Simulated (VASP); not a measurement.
Input of a VASP 6.6.1 run:

INCAR

```
PREC     = Accurate       # precision mode
ENCUT    = 520            # plane-wave cutoff, eV
EDIFF    = 1E-7           # SCF threshold, eV
ISMEAR   = 0              # smearing method
SIGMA    = 0.1            # smearing width, eV
LREAL    = F              # projectors in reciprocal space
LASPH    = T              # aspherical terms in the spheres
NELM     = 100            # most SCF steps
ALGO     = Normal         # electronic algorithm
ISIF     = 2              # what is computed and relaxed
LWAVE    = F              # write WAVECAR
LCHARG   = F              # write CHGCAR
GGA      = PE             # functional
NBANDS   = 18             # bands
```

Contents of KPOINTS:

```
regular mesh
0
Gamma
  6 6 4
```

POSCAR

```
HfSeS
1.0
    3.6953355427      0.0000000000      0.0000000000
   -1.8476677713      3.2002544555      0.0000000000
    0.0000000000      0.0000000000      6.9649640612
Hf Se S
1 1 1
Direct
    0.3333333333      0.6666666667      0.0281936930
    0.0000000000      0.0000000000      0.7631232655
    0.6666666667      0.3333333333      0.2086840415
```

Potentials or basis: VASP PAW PBE potentials, release 64 (Hf_pv, Se, S).

Launch:

```console
$ cat potpaw_PBE.64/Hf_pv/POTCAR potpaw_PBE.64/Se/POTCAR potpaw_PBE.64/S/POTCAR > POTCAR
$ mpirun -np 1 vasp_std > vasp.out
```

Q: Estimate the pressure.

A: -0.9 GPa.

Q: Predict the largest force.

A: 2.608 eV/Å.

Q: Predict the band gap on the k mesh.

A: 0.28 eV, indirect (least direct gap 1.05 eV).

Forces on the atoms (eV/Å):
```
Hf   0.000  0.000 -2.608
Se   0.000  0.000  1.711
S    0.000  0.000  0.898
```

Caveat: spin-orbit coupling is left out, which moves the levels of the heavy elements; this functional lacks dispersion, which binds the layers, so the pressure and a relaxed spacing across them are unreliable; forces of over 1 eV/Å show positions far from the minimum, so gaps and moduli don't describe the material at rest. A k mesh can miss the band edges.

Run time: the PBE single point behind this (3 atoms in its input) took 30 s of wall time on one MPI rank of Intel Xeon Platinum 8375C (Ice Lake). The host was shared with other jobs.
